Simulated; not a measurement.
The system is InRh.

```
CELL_PARAMETERS angstrom
3.19600 0.00000 0.00000
0.00000 3.19600 0.00000
0.00000 0.00000 3.19600
ATOMIC_POSITIONS crystal
In 0.50000 0.50000 0.50000
Rh 0.00000 0.00000 0.00000
```

Base run:

| Quantity | Value |
| --- | --- |
| Program | unnamed code |
| Functional | LDA |
| Potentials or basis | all-electron LAPW, scalar-relativistic |
| Cutoff | 263 eV (chosen from the basis error) |
| Basis error allowed | 0.001 eV/atom |
| k mesh | 8 × 8 × 8 |
| Occupations | fermi-dirac, width 0.05 eV |
| Spin | no spin polarisation |

Its results: pressure -5.8 GPa.

Task: The run is repeated on the same cell with these changes: functional from LDA to PBEsol. What comes out?

Result: Pressure -1.1 GPa.

PBEsol binds less tightly than LDA, so the same cell stands under more pressure.

Wall times with 2 atoms in the input: LDA band structure, 14 s; PBEsol band structure, 15 s. They ran on one thread of Intel Xeon at 2.7 GHz. This isn't a like-for-like benchmark. The hosts were shared with other jobs. The program was a development build.
